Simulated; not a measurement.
NiI2:

```xyz
3
Lattice="1.9460 1.1235 6.5447 -1.9460 1.1235 6.5447 0.0000 -2.2470 6.5447" Properties=species:S:1:pos:R:3 pbc="T T T"
I     0.0000    0.0000   14.7255
I     0.0000    0.0000    4.9085
Ni    0.0000    0.0000    0.0000
```

Base run:

| Property | Result |
| --- | --- |
| Program | unnamed code |
| Functional | LDA |
| Potentials or basis | built-in PAW |
| Cutoff | 420 eV (not typed: the program's choice for these potentials) |
| k mesh | 8 × 8 × 8 |
| Occupations | fermi-dirac, width 0.05 eV |
| Spin | collinear spin, ferromagnetic start |
| Starting moments | [0.0, 0.0, 1.0] μB |

Its results: band gap on the k mesh none (metal or under the smearing width); pressure -5.6 GPa; net moment 1.74 μB per cell; site moments I +0.20; Ni +1.13 μB; largest force 1.177 eV/Å.

**Question.** The run is repeated on the same cell with these changes: functional from LDA to r2SCAN; cutoff from 420 eV (not typed: the program's choice for these potentials) to 500 eV (not typed: the program's choice for these potentials). What comes out?

**Answer.** Band gap on the k mesh 0.75 eV, indirect (least direct gap 1.18 eV); pressure 0.1 GPa; net moment 2.00 μB per cell; site moments I +0.19; Ni +1.44 μB; largest force 0.767 eV/Å.

r2SCAN gives the wider gap, since meta-GGAs in the generalised Kohn-Sham scheme recover part of the derivative discontinuity.

Caveats: spin-orbit coupling is left out, which moves the levels of the heavy elements; the PAW data sets come from PBE, with cores solved anew for the run's functional, which leaves a small shift of forces and pressure; semilocal functionals often make such compounds metallic where correlation or magnetic order opens a gap, which also shifts bond lengths (some runs); forces of over 1 eV/Å show positions far from the minimum, so gaps and moduli don't describe the material at rest (some runs); the magnetic or orbital state may not be the lowest (some runs).

Wall times with 3 atoms in the input: LDA band structure, 88 s; r2SCAN band structure, 2.8 min. They ran on 2 threads of AMD EPYC (Zen 3). Launch command: `dft run input.yaml --threads 2 --pin off --max-ram 5632MiB --backend cpu --events-out ev --progress --plain --runs-dir out`. This isn't a like-for-like benchmark. The hosts were shared, and the program was a development build.
